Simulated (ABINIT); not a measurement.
# ZrSe2 (P-3m1) in ABINIT: settings compared, part 2 of 2

ABINIT 10.8.3 (patched build). The steps go on from the part before.

### 4 Band structure, PW91

Input file run.abi:

```
# Datasets: ground state, then fixed potential
ndtset 2

# Pseudopotentials
pp_dirpath "./"
pseudos "Zr.GGA_PBE-JTH.xml, Se.GGA_PBE-JTH.xml"

# Structure
acell 3*1.0 Angstrom
rprim
     3.7980000000     0.0000000000     0.0000000000
    -1.8990000000     3.2891644836     0.0000000000
     0.0000000000     0.0000000000     6.1920000000
ntypat 2
znucl 40 34
natom 3
typat 1 2 2
xcart
     0.0000000000     0.0000000000     0.0000000000
     1.8990000002     1.0963881611     4.6440000000
    -0.0000000002     2.1927763225     1.5480000000 Angstrom

# Plane-wave basis
ecut 17.0
pawecutdg 34.0

# Exchange and correlation
ixc -109134

# Bands and occupations
occopt 3
tsmear 0.05 eV

# SCF cycle
nstep 100

# Output
iomode 3
prtwf 0
prteig 0
prtebands 0
enunit 1
prtden1 1
prtvha1 1
prtvclmb1 1
prtpot1 1

# Dataset 1
kptopt1 1
ngkpt1 8 8 5
nshiftk1 1
shiftk1 0.0 0.0 0.0
nband1 16
tolvrs1 1.0e-9

# Dataset 2: bands along G-M-K-G-A-L-H-A
iscf2 -2
getden2 1
nband2 22
nbdbuf2 4
tolwfr2 1.0e-11
kptopt2 -7
ndivsm2 6
prteig2 1
kptbounds2
     0.0000000000     0.0000000000     0.0000000000
     0.5000000000     0.0000000000     0.0000000000
     0.3333333333     0.3333333333     0.0000000000
     0.0000000000     0.0000000000     0.0000000000
     0.0000000000     0.0000000000     0.5000000000
     0.5000000000     0.0000000000     0.5000000000
     0.3333333333     0.3333333333     0.5000000000
     0.0000000000     0.0000000000     0.5000000000
```

Potentials or basis: JTH PAW PBE v2.0.

Started as:

```console
$ abinit run.abi > log 2>&1
```

run.abo:

```text
.Version 10.8.3 of ABINIT
 DATASET    1 : space group P-3 m 1 (#164); Bravais hP (primitive hexag.)
================================================================================
 Values of the parameters that define the memory need for DATASET  1.
     intxc =       0    ionmov =       0      iscf =      17    lmnmax =      18
     lnmax =       6     mgfft =      45  mpssoang =       3    mqgrid =    3072
     natom =       3  nloc_mem =       2    nspden =       1   nspinor =       1
    nsppol =       1      nsym =      12    n1xccc =       1    ntypat =       2
    occopt =       3   xclevel =       2
       mpw =        1768          nfft =       40500          nkpt =          40
 PAW method is used; the additional fine FFT grid is defined by:
   mgfftf=        64    nfftf =    102400
================================================================================
================================================================================

 DATASET    2 : space group P-3 m 1 (#164); Bravais hP (primitive hexag.)
================================================================================
 Values of the parameters that define the memory need for DATASET  2.
     intxc =       0    ionmov =       0      iscf =      -2    lmnmax =      18
     lnmax =       6     mgfft =      45  mpssoang =       3    mqgrid =    3072
     natom =       3  nloc_mem =       2    nspden =       1   nspinor =       1
    nsppol =       1      nsym =      12    n1xccc =       1    ntypat =       2
    occopt =       3   xclevel =       2
       mpw =        1774          nfft =       40500          nkpt =          69
 PAW method is used; the additional fine FFT grid is defined by:
[... 1184 lines left out ...]
 -46.46060  -24.49431  -24.40360  -24.39277   -9.82785   -9.27730   -0.42257   -0.01354
   0.41970    1.43648    2.26451    2.54868    4.28534    4.28705    5.28600    7.23207
   7.66111    9.20083   10.02733   11.80795   11.90659   12.63326
 kpt#  68, nband= 22, wtk=  1.00000, kpt=  0.0256  0.0256  0.5000 (reduced coord)
 -46.46126  -24.49669  -24.39324  -24.39043   -9.87839   -9.28297   -0.47827    0.24132
   0.39406    1.15850    2.66018    2.75808    4.14561    4.16594    5.09062    7.58581
   7.75228    8.79322    9.86651   11.79399   12.13113   12.32131
 kpt#  69, nband= 22, wtk=  1.00000, kpt=  0.0000  0.0000  0.5000 (reduced coord)
 -46.46149  -24.49750  -24.38966  -24.38966   -9.89559   -9.28487   -0.49778    0.38429
   0.38429    1.00640    2.84000    2.84000    4.08735    4.08735    5.01753    7.78243
   7.78243    8.58692    9.81098   11.76346   12.22980   12.22980

== END DATASET(S) ==============================================================
================================================================================

 -outvars: echo values of variables after computation  --------
            acell      1.8897261259E+00  1.8897261259E+00  1.8897261259E+00 Bohr
           etotal1    -6.6919757798E+01
            fcart1     5.0022344679E-29 -2.8880414166E-29 -0.0000000000E+00
                      -1.7507820638E-28 -2.4548352041E-28 -5.1069277310E-03
                       1.2505586170E-28  2.7436393457E-28  5.1069277310E-03
            rprim      3.7980000000E+00  0.0000000000E+00  0.0000000000E+00
                      -1.8990000000E+00  3.2891644836E+00  0.0000000000E+00
                       0.0000000000E+00  0.0000000000E+00  6.1920000000E+00
           strten1    -4.2128146754E-05 -4.2128146865E-05 -9.6184885918E-05
                       0.0000000000E+00  0.0000000000E+00  0.0000000000E+00
           xangst      0.0000000000E+00  0.0000000000E+00  0.0000000000E+00
                       1.8990000000E+00  1.0963881612E+00  4.6440000000E+00
                       3.2139269804E-16  2.1927763224E+00  1.5480000000E+00
             xred      0.0000000000E+00  0.0000000000E+00  0.0000000000E+00
                       6.6666666667E-01  3.3333333333E-01  7.5000000000E-01
                       3.3333333333E-01  6.6666666667E-01  2.5000000000E-01
 Calculation completed.
```

What came out:

```
Free energy                                           : -1820.9794 eV
Pressure                                              : 1.8 GPa
Largest force                                         : 0.263 eV/Å
Band gap on the k mesh                                : 0.42 eV, indirect (least direct gap 1.06 eV)
Band gap along the path                               : 0.38 eV, indirect (least direct gap 1.06 eV)
Valence electrons inside the program's atomic spheres : Zr 8.93; Se 4.02
```

Forces in eV/Å, atoms in the order of the input:
```
Zr   0.000  0.000  0.000
Se   0.000  0.000 -0.263
Se   0.000  0.000  0.263
```

Levels at the corners of the path, in eV from the valence-band top:
| point | band 9 | band 10 | band 11 | band 12 | band 13 | band 14 | band 15 | band 16 |
| --- | --- | --- | --- | --- | --- | --- | --- | --- |
| Γ | -2.72 | -0.06 | -0.06 | 0.00 | 1.05 | 1.05 | 1.58 | 4.33 |
| M | -2.67 | -2.50 | -2.13 | -1.36 | 0.57 | 2.52 | 2.86 | 4.85 |
| K | -3.54 | -2.31 | -2.31 | -1.74 | 1.70 | 2.60 | 2.60 | 4.07 |
| Γ | -2.72 | -0.06 | -0.06 | 0.00 | 1.05 | 1.05 | 1.58 | 4.33 |
| A | -2.68 | -2.05 | -0.22 | -0.22 | 1.03 | 1.03 | 1.96 | 4.72 |
| L | -2.67 | -2.52 | -1.05 | -0.98 | 0.38 | 2.51 | 2.84 | 4.48 |
| H | -3.35 | -2.35 | -2.00 | -2.00 | 1.77 | 2.21 | 2.21 | 4.87 |
| A | -2.68 | -2.05 | -0.22 | -0.22 | 1.03 | 1.03 | 1.96 | 4.72 |

Caveat: the PAW data sets were made with another functional, which shifts forces and pressure a little; this functional lacks dispersion, which binds the layers, so the pressure and a relaxed spacing across them are unreliable.

### 5 Band structure, PBEsol

Input file run.abi:

```
ndtset 2

pp_dirpath "./"
pseudos "Zr.GGA_PBE-JTH.xml, Se.GGA_PBE-JTH.xml"

acell 7.1771798213 7.1771798214 11.7011841637
rprim
     1.0000000000     0.0000000000     0.0000000000
    -0.5000000000     0.8660254038     0.0000000000
     0.0000000000     0.0000000000     1.0000000000
ntypat 2
znucl 40 34
natom 3
typat 1 2 2
xred
     0.0000000000     0.0000000000     0.0000000000
     0.6666666667     0.3333333333     0.7500000000
     0.3333333333     0.6666666667     0.2500000000

ecut 17.0
pawecutdg 34.0

ixc -116133

occopt 3
tsmear 0.05 eV

nstep 100

iomode 3
prtwf 0
prteig 0
prtebands 0
enunit 1
prtden1 1

kptopt1 1
ngkpt1 8 8 5
nshiftk1 1
shiftk1 0.0 0.0 0.0
nband1 16
tolvrs1 1.0e-9

iscf2 -2
getden2 1
nband2 22
nbdbuf2 4
tolwfr2 1.0e-11
kptopt2 -7
ndivsm2 8
prteig2 1
kptbounds2
     0.0000000000     0.0000000000     0.0000000000
     0.5000000000     0.0000000000     0.0000000000
     0.3333333333     0.3333333333     0.0000000000
     0.0000000000     0.0000000000     0.0000000000
     0.0000000000     0.0000000000     0.5000000000
     0.5000000000     0.0000000000     0.5000000000
     0.3333333333     0.3333333333     0.5000000000
     0.0000000000     0.0000000000     0.5000000000
```

Started as:

```console
$ abinit run.abi > log 2>&1
```

It converged, with:

| Quantity | Value |
| --- | --- |
| Free energy | -1818.1186 eV |
| Pressure | -1.2 GPa |
| Largest force | 0.087 eV/Å |
| Band gap on the k mesh | 0.36 eV, indirect (least direct gap 1.02 eV) |
| Band gap along the path | 0.32 eV, indirect (least direct gap 1.02 eV) |
| Valence electrons inside the program's atomic spheres | Zr 8.93; Se 4.00 |

Forces in eV/Å, atoms in the order of the input:
```
Zr   0.000  0.000  0.000
Se   0.000  0.000 -0.087
Se   0.000  0.000  0.087
```

Stress tensor (GPa, compression positive):
```
-1.90  0.00  0.00
 0.00 -1.90  0.00
 0.00  0.00  0.21
```

Levels at the corners of the path, in eV from the valence-band top:
```
point  band 9  band 10  band 11  band 12  band 13  band 14  band 15  band 16
    Γ   -2.74    -0.05    -0.05    -0.01     1.02     1.02     1.54     4.33
    M   -2.70    -2.51    -2.16    -1.37     0.52     2.50     2.84     4.82
    K   -3.59    -2.34    -2.34    -1.76     1.66     2.59     2.59     4.06
    Γ   -2.74    -0.05    -0.05    -0.01     1.02     1.02     1.54     4.33
    A   -2.69    -2.10    -0.22    -0.22     0.99     0.99     1.91     4.74
    L   -2.69    -2.54    -1.06    -0.99     0.32     2.50     2.82     4.49
    H   -3.40    -2.39    -2.01    -2.01     1.73     2.17     2.17     4.88
    A   -2.69    -2.10    -0.22    -0.22     0.99     0.99     1.91     4.74
```

Caveat: the PAW data sets were made with another functional, which shifts forces and pressure a little; this functional lacks dispersion, which binds the layers, so the pressure and a relaxed spacing across them are unreliable.

### 6 The runs side by side

```csv
task,level,cutoff (eV),fine-grid cutoff,gap on the mesh (eV),pressure (GPa),largest force (eV/Å)
band structure,BLYP,463,925.187 eV,0.46,5.7,0.46
equation of state,PBE,435,870.764 eV,-,-,-
band structure,PW91,463,925.187 eV,0.42,1.8,0.26
band structure,PBEsol,463,925.187 eV,0.36,-1.2,0.09
```

Alike in all rows: potentials or basis JTH PAW PBE v2.0; no spin polarisation; cell as given; k mesh 8 × 8 × 5; smearing fermi-dirac 0.05 eV.

On the cell as given the gap runs from 0.32 eV (PBEsol) to 0.43 eV (BLYP). The pressure there spans -1.2 GPa (PBEsol) to 5.7 GPa (BLYP); a positive pressure means that this level wants a larger cell, a negative one a smaller.

Caveats: this functional lacks dispersion, which binds the layers, so the pressure and a relaxed spacing across them are unreliable; the PAW data sets were made with another functional, which shifts forces and pressure a little (some runs); pressures at fixed basis lie under the slope of the energies (some runs).

Total energies depend on the potentials used, so only differences within one code and one set of settings carry meaning.

### 7 How close it comes

Step 2. A measured gap of ZrSe2 is 1.2 eV (indirect; quoted in “Stress-Tuned Optical Transitions in Layered 1T-MX2 (M= Hf, Zr, Sn; X= S, Se) Crystals”, 2022, arxiv:2210.12074); the calculated 0.43 eV misses it by -0.77 eV. Spin-orbit coupling on Se, Zr is left out. The value is that of BLYP, without temperature or zero-point motion. Semilocal functionals fall short of measured gaps as a rule.

Step 4. Measured gap of ZrSe2: 1.2 eV (indirect; quoted in “Stress-Tuned Optical Transitions in Layered 1T-MX2 (M= Hf, Zr, Sn; X= S, Se) Crystals”, 2022, arxiv:2210.12074). This calculation gives 0.38 eV (-0.82 eV). Spin-orbit coupling on Se, Zr is left out. The value is that of PW91, without temperature or zero-point motion. Semilocal functionals fall short of measured gaps as a rule.

Step 5. Measured gap of ZrSe2: 1.2 eV (indirect; quoted in “Stress-Tuned Optical Transitions in Layered 1T-MX2 (M= Hf, Zr, Sn; X= S, Se) Crystals”, 2022, arxiv:2210.12074). This calculation gives 0.32 eV (-0.88 eV). Spin-orbit coupling on Se, Zr is left out. The value is that of PBEsol, without temperature or zero-point motion. Semilocal functionals fall short of measured gaps as a rule.
